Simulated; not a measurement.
# TiRu: biaxial strain in the a-b plane

An exercise on one series of results from a longer session: the logs are not shown, and one member is left open.

Computed with an electronic-structure code (DFT r2SCAN, scalar-relativistic, plane waves, PAW, unless a step's input says otherwise).

2 further runs of the same task are left out: 2 set aside as unsound or not needed.

### The system as given

It takes space group Pm-3m (No. 221, cubic). Conventional cell: a = 3.066 Å, b = 3.066 Å, c = 3.066 Å, α = 90.00°, β = 90.00°, γ = 90.00°. Ti (site symmetry m-3m) has 8 Ru at 2.66 Å as nearest neighbours. Around Ru (site symmetry m-3m) lie 8 Ti at 2.66 Å.

Coordinates:

```
Ti Ru
1.0
     3.06614    0.00000    0.00000
     0.00000    3.06614    0.00000
     0.00000    0.00000    3.06614
Ti Ru
1 1
Cartesian
  1.5331 1.5331 1.5331
  0.0000 0.0000 0.0000
```

This cell was relaxed beforehand with the same method: volume 14.41 Å³/atom, gap on the mesh none (metal).

The unstrained cell was computed beforehand with the same settings: E(σ→0) = -8396.7694 eV for 2 atoms, gap none (metal).

Set-up of the first run:

File input.yaml:

```yaml
crystal:
  lattice:
    - [3.0354743126, 0.0, 0.0]
    - [0.0, 3.0354743126, 0.0]
    - [0.0, 0.0, 3.0845324833]
  atoms:
    - { symbol: Ti, position: [0.5, 0.5, 0.5] }
    - { symbol: Ru, position: [0.0, 0.0, 0.0] }
basis:
  ecutwfc: 500
kpoints:
  mp_grid: { grid: [14, 14, 14] }
hamiltonian:
  xc: r2scan
scf:
  occupations: { method: gaussian, width: 0.1 }
output:
  forces: true
  stress: true
  eigenvalues: true
relax:
  adjacent_minimum: "off"
  f_tol: 0.008
  max_steps: 40
  cell: { stress_tol: 0.05, fix: [a, b, gamma] }
```

Steps of the session up to this table: At -1.0 %; At +1.0 %; Strain -2.0 %; The cell strained by +2.0 %; The cell strained by -3.0 %; The cell strained by +3.0 %.

One table of the session follows, with a row left open; its other results are not shown here.

Lengths are those of the vectors of the cell that was run; stresses in GPa:

```
strain (%)  ΔE (meV/atom)  a (Å)  b (Å)  c (Å)
      -3.0           44.0  2.974  2.974  3.120
      -2.0              ?      ?      ?      ?
      -1.0            4.7  3.035  3.035  3.082
      +0.0            0.0  3.066  3.066  3.066
      +1.0            4.4  3.097  3.097  3.050
      +2.0           17.3  3.127  3.127  3.036
      +3.0           38.2  3.158  3.158  3.023
```

**Question.** Estimate the row for strain (%) = -2.0.

Worked estimate for «ΔE (meV/atom)». A straight line through the neighbours (-3.0, 44.0) and (-1.0, 4.7) gives 44.0 + (4.7 − 44.0) × (-2.0 + 3.0) / (-1.0 + 3.0) = 24.4; a parabola fitted to 3 rows on both sides gives 19.4.

The run gave: ΔE (meV/atom): 19.2; a (Å): 3.005; b (Å): 3.005; c (Å): 3.100. In «ΔE (meV/atom)» the line misses by +5.2 and the parabola by +0.2.

ΔE is over the unstrained cell. Stress in GPa, positive in compression, on the Cartesian axes of the input. 

Wall times with 2 atoms in the input: r2SCAN single point, 9.9 s; r2SCAN cell relaxation (7 runs), 31 to 84 s each. They ran on one thread of Arm Neoverse V1 (where recorded). The times give a sense of scale, and aren't a controlled comparison. Some hosts were shared, and the program was a development build.
